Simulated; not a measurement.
## Two runs on LiCuS$_{2}$

Structure from Materials Project entry mp-753722 (possibly hypothetical), not relaxed further.

First run: DFT, PBEsol, all-electron PAW with datasets made for the crystal, scalar-relativistic.

Command: `dft run input.yaml --threads 1 --pin off --max-ram 4096MiB --backend cpu --events-out ev --progress --plain --runs-dir out` The run took 100 s on 1 thread of Arm Neoverse V2, with other jobs on the host, peak memory 1.9 GiB.

```yaml
crystal:
  lattice:
    - [3.866076, -1.710553, 0.0]
    - [3.866076, 1.710553, 0.0]
    - [-2.801074, 0.0, 5.372651]
  atoms:
    - { symbol: Li, position: [0.5, 0.5, 0.5] }
    - { symbol: Cu, position: [0.5, 0.5, 0.0] }
    - { symbol: S, position: [0.873162, 0.873162, 0.734335] }
    - { symbol: S, position: [0.126838, 0.126838, 0.265665] }
kpoints:
  mp_grid: { grid: [13, 13, 8] }
  band_path:
    path:
      - [0.0, 0.0, 0.0]
      - [-0.3122437749, 0.3122437749, 0.0]
      - [-0.6877562251, -0.3122437749, 0.0]
      - [-0.5, -0.5, 0.0]
      - [0.0, 0.0, 0.0]
      - [-0.5, -0.5, 0.5]
      - [-0.724477691, -0.275522309, 0.5]
      - [-0.275522309, 0.275522309, 0.5]
      - [0.0, 0.0, 0.5]
    npoints: 8
scf:
  occupations: { method: fermi_dirac, width: 0.03 }
hamiltonian:
  xc: pbesol
  pseudopotentials: { kind: all_electron, datasets: crystal }
output:
  forces: true
  stress: true
  eigenvalues: true
  efg: { contact_densities: true }
```

Result: converged; pressure -3.61 GPa; largest force 0.319 eV/Å; no gap on the k mesh; 10 SCF iterations.

A second input differs as follows:

```diff
@@ -25,4 +25,5 @@
 scf:
   occupations: { method: fermi_dirac, width: 0.03 }
+  max_iter: 80
 hamiltonian:
   xc: pbesol
@@ -33,3 +34,4 @@
   eigenvalues: true
   efg: { contact_densities: true }
+total_charge: -4
```

What is wrong with it, and what does the program do?

The fault is a charge that the system can't hold (a charged periodic cell is solved on a neutralising background, which makes energy and pressure unphysical). The run converged; pressure -4.27 GPa; largest force 2.275 eV/Å; no gap on the k mesh; 15 SCF iterations. Such numbers aren't properties of the crystal. The log ends:
```
            electrostatic potential = -1631.509967 V   contact ρ = 19721.641048 e/Å³
--- Band table (eV; the first three rows and the last of 371) ---
  k-point 0: bands = ["-7.6804", "-5.3460", "-0.0016", "2.4638", "3.3846", "3.6448", "4.1889", "4.5309", "4.5430", "5.0335", "6.0253", "7.1050", "7.4989", "8.7538", "9.2726", "11.4135", "12.1552"]
  k-point 1: bands = ["-7.6221", "-5.4931", "0.2436", "2.4873", "3.3305", "3.7197", "4.1939", "4.5068", "4.5420", "4.9220", "5.9386", "6.7359", "7.6570", "8.8949", "9.3961", "11.4285", "12.2452"]
  k-point 2: bands = ["-7.4501", "-5.8580", "0.8905", "2.5488", "3.2502", "3.8553", "4.2037", "4.4212", "4.5395", "4.6811", "5.7390", "5.9240", "8.0201", "9.1333", "9.6622", "11.5462", "12.4935"]
  k-point 370: bands = ["-7.3408", "-5.1550", "0.1704", "0.9636", "2.3438", "2.7448", "4.1399", "4.6248", "4.8763", "4.9458", "5.7106", "6.1244", "7.8330", "8.7290", "11.2351", "12.0832", "13.5629"]
```
